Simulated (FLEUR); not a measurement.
# Ge2W: equation of state with r2SCAN

Crystal: Ge2W.

```
W Ge
1.0
    -1.66000    1.66000    4.09600
     1.66000   -1.66000    4.09600
     1.66000    1.66000   -4.09600
W Ge
1 2
Direct
  0.00000 0.00000 0.00000
  0.66670 0.66670 0.00000
  0.33330 0.33330 0.00000
```

```
Program             : FLEUR MaX-R8.1 (later development tree)
Task                : equation of state
Functional          : r2SCAN
Potentials or basis : all-electron
Basis               : FLAPW
Kmax                : 4.26 1/bohr
k mesh              : 11 × 11 × 11
Occupations         : fermi-dirac, width 0.05 eV
Spin                : no spin polarisation
```

| Property | Result |
| --- | --- |
| Equilibrium volume | 15.00 Å³/atom |
| Bulk modulus at fixed shape and positions | 195 GPa |

Energy against volume, from the lowest point:
| volume (Å³/atom) | energy (meV/atom) |
| --- | --- |
| 14.146 | 33.20 |
| 14.447 | 13.38 |
| 15.049 | 0.00 |
| 15.651 | 15.59 |
| 15.952 | 32.33 |

Caveat: the meta-GGA is that of a development version, with a GGA for the radial functions and cores and without core tails; the cell was scaled at fixed shape and fractional positions, which overstates the stiffness of a crystal with free parameters, most of all of layers and chains. The run has no spin-orbit coupling, so splittings on W are missing.
